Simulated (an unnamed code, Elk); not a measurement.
**Where the states of La lie**

```
La
1.0
     3.75000    0.00000    0.00000
    -1.87500    3.24760    0.00000
     0.00000    0.00000    6.07000
La
2
Direct
  0.33333 0.66667 0.25000
  0.66667 0.33333 0.75000
```

The conventional cell has a = 3.750 Å, b = 3.750 Å, c = 6.070 Å, α = 90.00°, β = 90.00°, γ = 120.00°. Around La (atom 1) lie 12 La at 3.73 to 3.75 Å.

The cell is COD entry 9008503, as deposited and not checked against the literature; nothing was relaxed. It differs from other determinations.

No spin–orbit coupling, which matters for the heavy atoms here.

These are results of Elk 11.2.3 with local patches, DFT, PBE, all-electron APW+lo, Dirac cores, scalar-relativistic bands, not measurements.

Sampling and basis: a Γ-centred 9×9×5 k mesh, Fermi–Dirac smearing of 0.0272 eV, R·Kmax = 8 on the mean sphere radius, lmax = 10, no spin polarisation; local orbitals for empty d or f shells were added to the species files; the unnamed code's LAPW agrees with Elk's plain run of this crystal in finding no gap (where the two part, Elk's levels and gaps are left out).

States per eV and cell, averaged over 0.6 eV, from -3.2 to 1.8 eV, with energies (bin centres) from the Fermi level; empty bins are left out. The partial columns, the largest 5 alone, are parts inside the muffin-tin spheres by angular momentum, or the part between the spheres (interstitial), summed over atoms of an element.

```
E (eV)  total   La f  interstitial  La d  La p  La s
  -3.0   0.06   0.00          0.05  0.00  0.00  0.01
  -2.4   0.24   0.00          0.18  0.00  0.01  0.05
  -1.9   1.26   0.01          0.85  0.24  0.03  0.13
  -1.3   3.64   0.06          2.25  1.06  0.08  0.19
  -0.7   2.83   0.09          1.64  0.92  0.09  0.09
  -0.1   3.72   0.29          1.97  1.27  0.14  0.05
   0.5   3.30   0.57          1.55  1.03  0.12  0.03
   1.0   5.41   1.96          1.95  1.31  0.16  0.04
   1.6  18.81  14.53          2.59  1.48  0.19  0.02
```

**Question.** Which of the resolved shells contributes most within 0.3 eV of the Fermi level?

**Answer.** La d, with 34 % of all states there; La f follows with 10 %.

**Question.** Where is the centre of the filled La d states between -15 eV and the top of the filled states?

**Answer.** -0.84 eV from the Fermi level.

Wall times with 2 atoms in the input: unnamed code, 48 s on one thread of Arm Neoverse V1. The hosts were shared, so the times are rough. The unnamed code was a development build.
